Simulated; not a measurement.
**CuCl: stiffness from a series of strains**

```yaml
crystal:
  lattice:
    - [3.91000, 0.00000, 0.00000]
    - [-1.95500, 3.38616, 0.00000]
    - [0.00000, 0.00000, 6.42000]
  atoms:
    - { symbol: Cu, position: [0.33333, 0.66667, 0.00000] }
    - { symbol: Cu, position: [0.66667, 0.33333, 0.50000] }
    - { symbol: Cl, position: [0.33333, 0.66667, 0.38500] }
    - { symbol: Cl, position: [0.66667, 0.33333, 0.88500] }
```

Atoms are numbered in the order listed.

The cell is COD entry 9008865, as deposited and not checked against the literature; nothing was relaxed.

Level of theory: DFT, PBE, all-electron LAPW, scalar-relativistic.

Sampling and basis: a Γ-centred 12×12×7 k mesh, Fermi–Dirac smearing of 0.03 eV, basis error target 1 meV/atom, no spin polarisation.

The strain is applied along the Cartesian axes of the cell as listed (the other components stay zero). Fractional coordinates are held (clamped ions).

σ is the change of stress from the unstrained cell, whose pressure is -2.41 GPa (positive in compression); in σ tension is positive, so slopes are stress–strain coefficients at that pressure.

Only quantities that a quadratic follows smoothly over the whole series are listed; rougher ones are left out.

```
    εzz  σzz (GPa)  σxx (GPa)
-0.0300      -2.02      -0.58
-0.0200      -1.26      -0.37
-0.0100      -0.59      -0.18
 0.0000       0.00       0.00
 0.0100       0.51       0.17
 0.0300       1.34       0.47
```

(1) Fit the series and read off the stiffness at zero strain.

(2) One run, at εzz = 0.0200, is withheld. Predict its row.

## Answers

(1) Least-squares fits y = p0 + p1 x + p2 x² to the rows give σzz (GPa): p1 = 55.8, p2 = -380; σxx (GPa): p1 = 17.5, p2 = -62. So C33 = 56 GPa and C13 = 17 GPa, for these axes.

(2) The fits give 0.97, 0.33; the run gave 0.96, 0.32.

Run times: 7 timed runs behind this (inputs of 4 atoms) took 62 s to 2.8 min of wall time each (median 74 s), on one thread of Arm Neoverse V1 or Intel Xeon 6975P-C (Granite Rapids), where recorded. Launch command of the longest: `dft run input.yaml --threads 1 --pin off --max-ram 6144MiB --backend cpu --events-out ev --progress --plain --runs-dir out`. Some hosts were shared with other jobs. The program was a development build.
